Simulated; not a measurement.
# TiPbO3 (P4mm): a series of runs

One crystal, TiPbO3, is run at these levels: PBE; tasks: single point, Wannier functions.

Program: an electronic-structure code. These are calculated values, not measurements. Logs are shortened: lines on timing, memory, paths and dates and some standing lists are left out, and cuts for length are marked.

## (1) The crystal as given

Symmetry: P4mm, No. 99, tetragonal system. Conventional cell: a = 3.880 Å, b = 3.880 Å, c = 4.286 Å, α = 90.00°, β = 90.00°, γ = 90.00°. Pb (site symmetry 4mm) is surrounded by 8 O at 2.51 to 2.80 Å. Around Ti (site symmetry 4mm) lie 5 O at 1.77 to 1.98 Å. O (site symmetry 4mm) has 1 Ti at 1.77 Å as nearest neighbours. Around O (site symmetry 2mm) lie 2 Ti at 1.98 Å.

The cell is a database's computed one.

## (2) Single point, PBE, 12.90 Å³/atom

Contents of input.yaml:

```yaml
crystal:
  lattice:
    - [3.8795519, 0.0, 0.0]
    - [0.0, 3.8795519, 0.0]
    - [0.0, 0.0, 4.28588762]
  atoms:
    - { symbol: Pb, position: [0.0, 0.0, 0.12358795] }
    - { symbol: Ti, position: [0.5, 0.5, 0.58251444] }
    - { symbol: O, position: [0.5, 0.5, 0.99578232] }
    - { symbol: O, position: [0.5, 0.0, 0.49415765] }
    - { symbol: O, position: [0.0, 0.5, 0.49415765] }
hamiltonian:
  xc: pbe
  pseudopotentials: { kind: paw, core: large }
kpoints:
  mp_grid: { grid: [7, 7, 6] }
scf:
  occupations: { method: fermi_dirac, width: 0.1 }
output:
  forces: true
  stress: true
  eigenvalues: true
  write_density: true
  write_potential: true
  elf: true
  volumetric_format: npy
```

Potentials or basis: built-in PAW.

Command:

```
$ dft run input.yaml --threads 2 --pin off --max-ram 5120MiB --backend cpu --events-out ev --progress --plain --runs-dir out
```

What it wrote:

```text
Warning: of Pb, Ti the run reads no dataset of the core that `hamiltonian.pseudopotentials.core` asks for: this build lists none beside the file that it uses, or the input names that file
Warning: RAYON_NUM_THREADS=2 ignored (pool sized by the plan → 2); use --threads N
Engine: dft, aarch64-unknown-linux-gnu
Pseudopotentials: kind: paw
Pseudopotential: Pb, paw, valence charge 14, recommended cutoff 420 eV (normal), Pb.paw
Pseudopotential: Ti, paw, valence charge 12, recommended cutoff 420 eV (normal), Ti.paw
Pseudopotential: O, paw, valence charge 6, recommended cutoff 420 eV (normal), O.paw
Functional definition: PBE
  parameter kappa = 0.804
  parameter beta = 0.06672455060314922
  exchange = pbe_x(kappa = kappa, mu = beta*pi^2/3)
  correlation = pbe_c(beta = beta)
Crystal: 5 atoms, lattice volume = 64.507 Å³
Basis set: ecut = 420 eV, 1271 PW (Γ), exchange–correlation on 54×54×60 points (8 copies of the dense FFT grid, shifted against one another)
Bands: 27, of which v1, the nominal top of the filled ones, is band 22 counted from 1 (21 counted from 0)
Symmetry: 8 space group operations
Space group: P4mm (ITA 99), of the structure as read, at distance tolerance 4.0e-5 Å
k-points: 40 of 294 (time reversal used)
Non-local potential: Pb, projectors of the file, l = 0: 2, l = 1: 2, l = 2: 2, l = 3: 2
Non-local potential: Ti, projectors of the file, l = 0: 3, l = 1: 2, l = 2: 3, l = 3: 1
Non-local potential: O, projectors of the file, l = 0: 2, l = 1: 2, l = 2: 1
PAW form: soft (Blöchl's): semilocal exchange-correlation on the pseudo side does not see the compensation charge
PAW one-centre angular grid: Pb, 590 points (default); XC on 64 Gauss nodes
PAW one-centre angular grid: Ti, 590 points (default); XC on 64 Gauss nodes
PAW one-centre angular grid: O, 110 points (default); XC on 64 Gauss nodes
Initial density: superposition of atomic densities (neutral atoms: chi_scale 0, normalization atom), corrected by the library's trained network
Initial wavefunctions: pseudopotential atomic-orbital guess
Functional: x = pbe(κ = 0.804, μ = 0.2195149727645171), c = pbe(β = 0.06672455060314922)
SCF iter   1: F=—  HF=-16112.486127 eV  |F-HF|=—  |Δ(HF+E_count)|=         —  Δρ=1.78e-3  dr2=1.18e-3  ethr=1.77e-3  ⟨swp⟩=6.2  Hψ=5112  notcnv=0
preconditioner: auto → Resta (q_TF=auto, 2.560 Å⁻¹)  ε∞=5.8  [insulator: Δε(μ)=1.923 eV  Ē_g=12.681 eV  σ=0.100 eV  W_gap=1.00  n_scr=18 (ndim 8)  ℏωp=27.7 eV  f_vac=0.001  D(μ)=0.00/eV (n_scr^D=0)  ε∞_Penn≈5.8]
SCF iter   2: F=—  HF=-16112.486466 eV  |F-HF|=—  |Δ(HF+E_count)|=   3.39e-4  Δρ=8.22e-4  dr2=2.13e-4  ethr=2.68e-6  ⟨swp⟩=2.0  Hψ=1730  notcnv=0
SCF iter   3: F=—  HF=-16112.486705 eV  |F-HF|=—  |Δ(HF+E_count)|=   2.40e-4  Δρ=2.40e-4  dr2=3.25e-5  ethr=4.83e-7  ⟨swp⟩=2.0  Hψ=1462  notcnv=0
SCF iter   4: F=—  HF=-16112.486746 eV  |F-HF|=—  |Δ(HF+E_count)|=   4.05e-5  Δρ=4.57e-5  dr2=1.53e-6  ethr=7.39e-8  ⟨swp⟩=2.2  Hψ=1648  notcnv=0
SCF iter   5: F=—  HF=-16112.486746 eV  |F-HF|=—  |Δ(HF+E_count)|=   3.61e-7  Δρ=1.24e-5  dr2=1.07e-7  ethr=3.49e-9  ⟨swp⟩=2.1  Hψ=1536  notcnv=0
SCF iter   6: F=-16112.486746 eV  HF=-16112.486746 eV  |F-HF|=1.12e-9  |Δ(HF+E_count)|=   4.34e-8  Δρ=4.63e-6  dr2=1.41e-8  ethr=2.27e-10  ⟨swp⟩=10.2  Hψ=7537  notcnv=0
SCF 1 converged in 6 iterations: F = -16112.486746 eV  dr2 = 1.41e-8
SCF converged after 6 iterations
Free energy (F): -16112.486746 eV
Harris-Foulkes:  -16112.486746 eV  (|F-HF|=1.12e-9)
Internal energy: -16112.486738 eV  (E = F + TS)
E sigma→0 (E₀):  -16112.486742 eV
Entropy (-TS):   -0.000008 eV (-0.002 meV/atom)
Fermi energy:    10.920564 eV
--- Per-component energies (eV) ---
  E_band       = -188.424764
  E_kinetic    = 1085.786940
  E_local      = -2748.693060  (includes V_loc(G=0)·N_el)
  E_nonlocal   = 497.524326
  E_hartree    = 1060.260134
  E_xc         = -542.502294
  E_vxc        = -540.402270  (∫ρ·V_xc dr)
  E_paw        = -11921.601646  (= ΣΔE_a)
  E_vpaw       = -603.169014  (= ΣTr[D̂ρ^β])
  E_aug_tail   = 0.007540  (compensation charges beyond the density's cutoff)
  E_ewald      = -3543.268678
  E_smearing   = -0.000008  (= −TS)
  E_closure    = 0.000000  (closes the sum)
  Σ components = -16112.486746   (vs F -16112.486746, Δ=0.00e0)
--- Forces (eV/Å), atoms counted from 1 ---
  atom   1  Pb     0.00000000     0.00000000    -0.09584284
  atom   2  Ti     0.00000000     0.00000000     0.15948534
  atom   3  O      0.00000000     0.00000000    -0.14502552
  atom   4  O      0.00000000     0.00000000     0.04073896
  atom   5  O     -0.00000000     0.00000000     0.04073896
  max |Σ_I F_I| component: 9.49e-5 eV/Å
--- Stress (GPa, compression-positive) ---
        3.620608       0.000000       0.000000
        0.000000       3.620608       0.000000
        0.000000       0.000000       3.216780
  P = ⅓ Tr σ = 3.4860 GPa (34.860 kbar)
--- Band table (eV; the first three rows and the last of 40) ---
  k-point 0: bands = ["-46.6631", "-23.0401", "-22.9049", "-22.9049", "-7.9998", "-7.0030", "-6.7328", "-5.4348", "-5.4348", "-5.3932", "-5.3324", "-5.2137", "3.8583", "6.1854", "6.1854", "6.6964", "7.6744", "7.6744", "8.0974", "8.1256", "8.7406", "8.7406", "11.8815", "13.1673", "13.1673", "14.3573", "14.6540"]
  k-point 1: bands = ["-46.6630", "-23.0455", "-22.9047", "-22.9047", "-7.9321", "-6.9869", "-6.7235", "-5.4391", "-5.4391", "-5.3929", "-5.3316", "-5.2341", "3.5049", "6.1744", "6.1744", "6.9363", "7.6563", "7.6563", "8.0624", "8.0969", "8.7689", "8.7689", "11.8807", "13.3100", "13.3100", "14.3617", "15.0105"]
  k-point 2: bands = ["-46.6629", "-23.0564", "-22.9043", "-22.9043", "-7.7883", "-6.9534", "-6.7107", "-5.4476", "-5.4476", "-5.3922", "-5.3301", "-5.2760", "2.9811", "6.1436", "6.1436", "6.6317", "7.6462", "7.6462", "8.0412", "8.8123", "8.8123", "8.8388", "11.8790", "13.6059", "13.6059", "13.6809", "14.3697"]
  k-point 39: bands = ["-46.6600", "-23.0544", "-22.9666", "-22.9665", "-6.9909", "-6.9549", "-6.7294", "-5.3818", "-5.3668", "-5.1659", "-5.0494", "-5.0367", "3.0683", "4.9396", "5.0701", "5.2775", "6.0278", "6.2942", "6.5512", "9.1784", "9.2105", "9.4815", "13.3304", "13.3614", "13.7258", "16.1798", "16.3239"]
```

rho_z.tsv:

```text
# z_ang	rho[e/angstrom^3]
# format = dft-planar-average/11
# lattice	3.879551900	0.000000000	0.000000000
# lattice	0.000000000	3.879551900	0.000000000
# lattice	0.000000000	0.000000000	4.285887620
# sites	5
# site	82	0.000000000	0.000000000	0.529684065
# site	22	1.939775950	1.939775950	2.496591427
# site	8	1.939775950	1.939775950	4.267811118
# site	8	1.939775950	0.000000000	2.117904154
# site	8	0.000000000	1.939775950	2.117904154
0.000000	8.184902e-1
0.142863	9.134715e-1
0.285726	9.569532e-1
0.428589	9.455125e-1
0.571452	8.810678e-1
0.714315	7.677602e-1
[... 22 lines left out ...]
4.000162	5.302201e-1
4.143025	6.847148e-1
```

v_z.tsv:

```text
# z_ang	v_es[eV]	v_tot[eV]
# format = dft-planar-average/11
# xc	pbe
# density_cutoff_ev	1680
# datasets	Pb=:simpson_from_first_knot:soft	Ti=:simpson_from_first_knot:soft	O=:simpson_from_first_knot:soft
# lattice	3.879551900	0.000000000	0.000000000
# lattice	0.000000000	3.879551900	0.000000000
# lattice	0.000000000	0.000000000	4.285887620
# sites	5
# site	82	0.000000000	0.000000000	0.529684065
# site	22	1.939775950	1.939775950	2.496591427
# site	8	1.939775950	1.939775950	4.267811118
# site	8	1.939775950	0.000000000	2.117904154
# site	8	0.000000000	1.939775950	2.117904154
0.000000	2.105390e0	-9.833126e0
0.142863	1.332429e0	-1.105465e1
0.285726	1.458166e0	-1.110704e1
0.428589	2.137600e0	-1.029357e1
0.571452	3.132274e0	-8.920679e0
0.714315	3.943947e0	-7.556585e0
[... 22 lines left out ...]
4.000162	6.429389e0	-4.050200e0
4.143025	3.893040e0	-7.364041e0
```

Run time: 4.9 s. Hardware: 2 threads of Arm Neoverse V1, shared host; peak memory 0.4 GiB.

Results:

```yaml
Free_energy: -16112.4867 eV
Pressure: 3.5 GPa
Largest_force: 0.159 eV/Å
Band_gap_on_the_k_mesh: 1.92 eV, indirect (least direct gap 2.41 eV)
```

Caveat: odd divisions of the mesh miss points on the zone boundary, where band edges often lie, so the gap on the mesh can be too wide; the pressure holds a Pulay correction of +0.6 GPa for the finite cutoff; spin-orbit coupling is left out, which as a rule narrows the gap of such compounds by several tenths of an eV.

## (3) Wannier functions, PBE

Edit input.yaml of step 2 so:

```diff
@@ -18,9 +18,14 @@
   occupations: { method: fermi_dirac, width: 0.1 }
+  n_extra_bands: 30
 output:
-  forces: true
-  stress: true
   eigenvalues: true
-  write_density: true
-  write_potential: true
-  elf: true
-  volumetric_format: npy
+  wannier:
+    kmesh: [4, 4, 4]
+    projections:
+      - { site: 2, l: p }
+      - { site: 3, l: p }
+      - { site: 4, l: p }
+      - { site: 1, l: d }
+    minimise: true
+    write_xyz: true
+    disentanglement: { window: [0.5, 22.0], frozen_window: [2.0, 10.3] }
```

Contents of wannier.win:

```
! dft wannier90 interface
! projections by site (counted from 0) and shell: 2 2P, 3 2P, 4 2P, 1 3D
! states of the run's bands (counted from 1): 1-33
num_bands = 33
num_wann  = 14
num_iter  = 2000
dis_win_min = 0.5
dis_win_max = 22.0
dis_froz_min = 2.0
dis_froz_max = 10.3
dis_num_iter = 10000
guiding_centres = true
write_xyz = true

begin unit_cell_cart
Ang
                3.8795519                      0.0                      0.0
                      0.0                3.8795519                      0.0
                      0.0                      0.0               4.28588762
end unit_cell_cart

begin atoms_frac
Pb                       0.0                      0.0               0.12358795
Ti                       0.5                      0.5               0.58251444
O                        0.5                      0.5               0.99578232
O                        0.5                      0.0               0.49415765
O                        0.0                      0.5               0.49415765
end atoms_frac

mp_grid = 4 4 4

begin kpoints
                      0.0                      0.0                      0.0
                      0.0                      0.0                     0.25
                      0.0                      0.0                      0.5
                      0.0                      0.0                     0.75
                      0.0                     0.25                      0.0
                      0.0                     0.25                     0.25
[... 56 lines left out ...]
                     0.75                     0.75                      0.5
                     0.75                     0.75                     0.75
end kpoints

fermi_energy = 10.93739576200052

begin projections
f=0.5,0.5,0.99578232: p
f=0.5,0.0,0.49415765: p
f=0.0,0.5,0.49415765: p
f=0.5,0.5,0.58251444: d
end projections
```

Contents of wannier_centres.xyz:

```xyz
19
Wannier centres, written by dft wannier90 interface
X          1.93977668       1.93977527       4.31672953
X          1.93977258       1.93992340       4.28436826
X          1.93963343       1.93977936       4.28436868
X          1.93827384       0.00000074       2.07149916
X          1.94122348       0.00014417       2.07724373
X          1.93992340      -0.00000510       2.10252727
X         -0.00000071       1.94141927       2.07149880
X          0.00000494       1.93962341       2.10252724
X         -0.00013935       1.93818622       2.07724412
X          1.87696279       1.93957514       2.48599527
X          2.00239642       1.93957687       2.48614404
X          1.93997020       2.00259176       2.48599347
X          1.93996848       1.87715922       2.48614719
X          3.87948353       0.00007074       4.65032228
Pb         0.00000000       0.00000000       0.52968406
Ti         1.93977595       1.93977595       2.49659143
O          1.93977595       1.93977595       4.26781112
O          1.93977595       0.00000000       2.11790415
O          0.00000000       1.93977595       2.11790415
```

Potentials or basis: built-in PAW.

Command:

```
$ dft run input.yaml --threads 2 --pin off --max-ram 5120MiB --backend cpu --events-out ev --progress --plain --runs-dir out
```

What it wrote:

```text
Warning: of Pb, Ti the run reads no dataset of the core that `hamiltonian.pseudopotentials.core` asks for: this build lists none beside the file that it uses, or the input names that file
Warning: RAYON_NUM_THREADS=2 ignored (pool sized by the plan → 2); use --threads N
scf.n_extra_bands = 30 over 22 filled bands (N_el = 44.0): the run solves 52 bands
[... 10 set-up lines as earlier in the session ...]
Crystal: 5 atoms, lattice volume = 64.507 Å³
Basis set: ecut = 420 eV, 1271 PW (Γ)
Bands: 52, of which v1, the nominal top of the filled ones, is band 22 counted from 1 (21 counted from 0)
[... 2 set-up lines as earlier in the session ...]
k-points: 40 of 294 (time reversal used)
[... 10 set-up lines as earlier in the session ...]
SCF iter   1: F=—  HF=-16112.486035 eV  |F-HF|=—  |Δ(HF+E_count)|=         —  Δρ=1.82e-3  dr2=1.26e-3  ethr=1.77e-3  ⟨swp⟩=5.9  Hψ=10178  notcnv=0  defer=641
preconditioner: auto → Resta (q_TF=auto, 2.560 Å⁻¹)  ε∞=2.2  [insulator: Δε(μ)=1.923 eV  Ē_g=25.030 eV  σ=0.100 eV  W_gap=1.00  n_scr=18 (ndim 8)  ℏωp=27.7 eV  f_vac=0.001  D(μ)=0.00/eV (n_scr^D=0)  ε∞_Penn≈2.2]
SCF iter   2: F=—  HF=-16112.486459 eV  |F-HF|=—  |Δ(HF+E_count)|=   4.24e-4  Δρ=8.13e-4  dr2=2.06e-4  ethr=2.86e-6  ⟨swp⟩=1.9  Hψ=2471  notcnv=0  defer=668
SCF iter   3: F=—  HF=-16112.486700 eV  |F-HF|=—  |Δ(HF+E_count)|=   2.42e-4  Δρ=1.62e-4  dr2=1.28e-5  ethr=4.68e-7  ⟨swp⟩=2.0  Hψ=1599  notcnv=0  defer=668
SCF iter   4: F=—  HF=-16112.486709 eV  |F-HF|=—  |Δ(HF+E_count)|=   8.94e-6  Δρ=1.98e-5  dr2=2.54e-7  ethr=2.91e-8  ⟨swp⟩=2.0  Hψ=1614  notcnv=0  defer=668
iter 5 did not close the SCF: its close was put off for the readings that it lacked (scf_convergence_deferred on its scf_iter line)
SCF iter   5: F=-16112.486710 eV  HF=-16112.486710 eV  |F-HF|=5.92e-9  |Δ(HF+E_count)|=   1.46e-7  Δρ=4.49e-6  dr2=1.28e-8  ethr=5.78e-10  ⟨swp⟩=2.0  Hψ=1620  notcnv=0  defer=668
SCF iter   6: F=-16112.486710 eV  HF=-16112.486710 eV  |F-HF|=1.60e-10  |Δ(HF+E_count)|=   1.08e-8  Δρ=8.62e-7  dr2=3.90e-10  ethr=2.91e-11  ⟨swp⟩=12.4  Hψ=14074  notcnv=0
SCF 1 converged in 6 iterations: F = -16112.486710 eV  dr2 = 3.90e-10
NSCF: frozen V_eff on 21 k-points
the Wannier pass solved 21 of the 64 points of its mesh, and has the states at the others by symmetry: states obtained by the crystal's operations at points that were solved too leave a residual of 3.16e-13 eV (read by the count's bands and the next), within 8.33e-6 eV
SCF converged after 6 iterations
Free energy (F): -16112.486710 eV
Harris-Foulkes:  -16112.486710 eV  (|F-HF|=1.60e-10)
Internal energy: -16112.486702 eV  (E = F + TS)
E sigma→0 (E₀):  -16112.486706 eV
Entropy (-TS):   -0.000008 eV (-0.002 meV/atom)
Fermi energy:    10.920615 eV
--- Per-component energies (eV) ---
  E_band       = -188.423951
  E_kinetic    = 1085.786690
  E_local      = -2748.693569  (includes V_loc(G=0)·N_el)
  E_nonlocal   = 497.524317
  E_hartree    = 1060.260881
  E_xc         = -542.502318
  E_vxc        = -540.402307  (∫ρ·V_xc dr)
  E_paw        = -11921.601565  (= ΣΔE_a)
  E_vpaw       = -603.168574  (= ΣTr[D̂ρ^β])
  E_aug_tail   = 0.007540  (compensation charges beyond the density's cutoff)
  E_ewald      = -3543.268678
  E_smearing   = -0.000008  (= −TS)
  E_closure    = 0.000000  (closes the sum)
  Σ components = -16112.486710   (vs F -16112.486710, Δ=0.00e0)
--- Band table (eV; the first three rows and the last of 40) ---
  k-point 0: bands = ["-46.6630", "-23.0401", "-22.9047", "-22.9047", "-7.9997", "-7.0030", "-6.7327", "-5.4349", "-5.4349", "-5.3933", "-5.3324", "-5.2138", "3.8583", "6.1854", "6.1854", "6.6965", "7.6745", "7.6745", "8.0974", "8.1257", "8.7406", "8.7406", "11.8816", "13.1673", "13.1673", "14.3577", "14.6542", "16.0817", "17.7718", "17.7718", "19.7196", "20.3912", "21.4399", "24.4268", "24.4268", "25.7501", "26.3976", "28.6615", "28.9289", "28.9289", "30.3602", "30.6319", "31.6529", "31.6529", "33.4081", "33.4081", "33.8063", "34.1489", "37.2036", "37.7050", "37.7050", "39.2415"]
  k-point 1: bands = ["-46.6630", "-23.0456", "-22.9045", "-22.9045", "-7.9321", "-6.9869", "-6.7234", "-5.4391", "-5.4391", "-5.3929", "-5.3316", "-5.2342", "3.5049", "6.1744", "6.1744", "6.9364", "7.6563", "7.6563", "8.0624", "8.0969", "8.7689", "8.7689", "11.8807", "13.3100", "13.3100", "14.3621", "15.0106", "15.2798", "17.5503", "17.5503", "19.9942", "21.0273", "22.0397", "24.5052", "24.5052", "25.5741", "26.4257", "28.3629", "28.9895", "28.9895", "29.6052", "30.4264", "31.7913", "31.7913", "33.1827", "33.4317", "33.4317", "34.9181", "37.3832", "37.3832", "37.7224", "39.0230"]
  k-point 2: bands = ["-46.6628", "-23.0564", "-22.9041", "-22.9041", "-7.7883", "-6.9534", "-6.7106", "-5.4476", "-5.4476", "-5.3922", "-5.3301", "-5.2761", "2.9811", "6.1436", "6.1436", "6.6318", "7.6462", "7.6462", "8.0413", "8.8123", "8.8123", "8.8388", "11.8791", "13.6059", "13.6059", "13.6809", "14.3702", "15.8937", "17.1280", "17.1280", "20.6294", "21.8615", "23.6030", "24.5814", "24.5814", "25.1514", "26.5029", "27.8505", "28.2148", "28.9420", "29.0816", "29.0816", "32.3985", "32.3985", "33.4510", "33.4510", "33.5561", "36.1898", "36.1898", "36.7861", "38.5062", "38.5081"]
  k-point 39: bands = ["-46.6599", "-23.0545", "-22.9664", "-22.9664", "-6.9909", "-6.9549", "-6.7294", "-5.3818", "-5.3668", "-5.1660", "-5.0494", "-5.0368", "3.0683", "4.9396", "5.0702", "5.2775", "6.0278", "6.2942", "6.5513", "9.1785", "9.2105", "9.4816", "13.3304", "13.3614", "13.7259", "16.1799", "16.3239", "16.5220", "16.7874", "17.0417", "20.9239", "20.9938", "22.3806", "24.5011", "25.9392", "27.3502", "27.4263", "28.7213", "29.2944", "30.3567", "31.0190", "31.0849", "31.9711", "32.0726", "32.6130", "33.6283", "35.4458", "35.5030", "35.6946", "35.7223", "36.2771", "36.6407"]
Wannier search: line search 1 of at most 10000: gauge-dependent spread (as the search counts it) 38.1484554 Å², largest recent change 9.7e0 Å² and fall left 7.8e0 Å² against conv_tol 1.0e-10 Å², 0 stops escaped
WARN: <dir> 212 periodic images of 202 elements of H(R) lie 4.88e-4 to 1.95e-3 Å beyond their element's nearest image, near the 9.77e-4 Å window within which an element is shared among its images; whether they share it moves the interpolated H(k) by 5.7e-3 eV (Frobenius norm, root mean square over the Brillouin zone); at the model's own mesh points H(k) does not change
```

Run time: 15 s. Hardware: 2 threads of Arm Neoverse V1, shared host; peak memory 0.44 GiB.

What came out:

| Property | Result |
| --- | --- |
| Free energy | -16112.4867 eV |
| Band gap on the k mesh | 1.92 eV, indirect (least direct gap 2.41 eV) |
| Total Wannier spread | 13.68 Å² over 14 functions |

Wannier centres (Å) and spreads (Å²):
```csv
function,x,y,z,spread
1,1.940,0.000,2.103,0.758
2,0.000,1.940,2.103,0.758
3,1.940,1.877,2.486,0.766
4,2.002,1.940,2.486,0.766
5,1.877,1.940,2.486,0.767
6,1.940,2.003,2.486,0.767
7,1.940,1.940,4.317,0.768
8,1.940,1.940,4.284,0.978
9,1.940,1.940,4.284,0.978
10,1.938,0.000,2.071,0.989
11,0.000,1.941,2.071,0.989
12,0.000,1.938,2.077,1.288
13,1.941,0.000,2.077,1.288
14,3.880,0.000,4.650,1.825
```

Caveat: odd divisions of the mesh miss points on the zone boundary, where band edges often lie, so the gap on the mesh can be too wide; spin-orbit coupling is left out, which as a rule narrows the gap of such compounds by several tenths of an eV. A k mesh can miss the band edges.

## (4) The reference run

An earlier run on the cell as given: functional PBE; potentials or basis built-in PAW; cutoff 420 eV (not typed: the program's choice for these potentials); k mesh 7 × 7 × 6; occupations fermi-dirac, width 0.05 eV; no spin polarisation.

* Pressure: 3.5 GPa
* Largest force: 0.159 eV/Å
* Band gap on the k mesh: 1.92 eV, indirect (least direct gap 2.41 eV)
